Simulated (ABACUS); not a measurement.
## Ni3Pb2S2 (Shandite) under changes of volume

One of the cells (17.513 Å³/atom); the others are scaled copies at fixed shape and fractional positions:

```
CELL_PARAMETERS angstrom
2.78800 1.60965 4.55278
-2.78800 1.60965 4.55278
0.00000 -3.21931 4.55278
ATOMIC_POSITIONS crystal
Pb 0.50000 0.50000 0.50000
Pb 0.00000 0.00000 0.00000
Ni 0.00000 0.50000 0.00000
Ni 0.00000 0.00000 0.50000
Ni 0.50000 0.00000 0.00000
S 0.28500 0.28500 0.28500
S 0.71500 0.71500 0.71500
```

```yaml
Program: ABACUS 3.10.1
Functional: PBE
Potentials_or_basis: PseudoDojo NC SR 0.4.1 PBE standard
Cutoff: 1333 eV
Density_cutoff: 5333 eV
Basis: plane waves
k_mesh: 6 × 6 × 6
Occupations: fermi-dirac, width 0.05 eV
Spin: collinear spin, ferromagnetic start
Starting_moments: "[0.0, 0.0, 1.0, 1.0, 1.0, 0.0, 0.0] μB"
```

| volume (Å³/atom) | energy over the lowest point (meV/atom) | pressure (GPa) | largest force (eV/Å) |
| --- | --- | --- | --- |
| 16.462 | 17.68 | 6.2 | 1.327 |
| 16.812 | 6.86 | 3.7 | 1.501 |
| 17.163 | ? | ? | ? |
| 17.513 | 0.00 | -0.4 | 1.804 |
| 17.863 | 2.92 | -2.2 | 1.935 |
| 18.213 | 9.47 | -3.8 | 2.054 |
| 18.564 | 19.27 | -5.2 | 2.161 |

Problem. What does the run at 17.163 Å³/atom give?

Solution. Energy over the lowest point 1.15 meV/atom; pressure 1.5 GPa; largest force 1.660 eV/Å.

Worked out: A Birch-Murnaghan fit of order 3 (a polynomial in V^(-2/3)) to the other rows has its minimum at 17.43 Å³/atom with B0 = V·E''(V) = 95 GPa and B' = 4.7 at fixed shape and positions, which overstates the stiffness. It gives 1.14 meV/atom at 17.163 Å³/atom, against the run's 1.15, and -dE/dV = 1.5 GPa, against 1.5.

Energies are extrapolated to zero smearing.

Caveats: forces of over 1 eV/Å show positions far from the minimum, so gaps and moduli don't describe the material at rest.

Time and hardware: 7 timed runs behind this (PBE equation of state; inputs of 7 atoms) needed 3.1 to 4.4 min of wall time each (median 3.4 min), on 4 MPI ranks of AMD EPYC 9R45 (Zen 5). Launch command: `OMP_NUM_THREADS=1 mpirun -np 4 abacus > log`. The hosts were shared, so the times are rough.
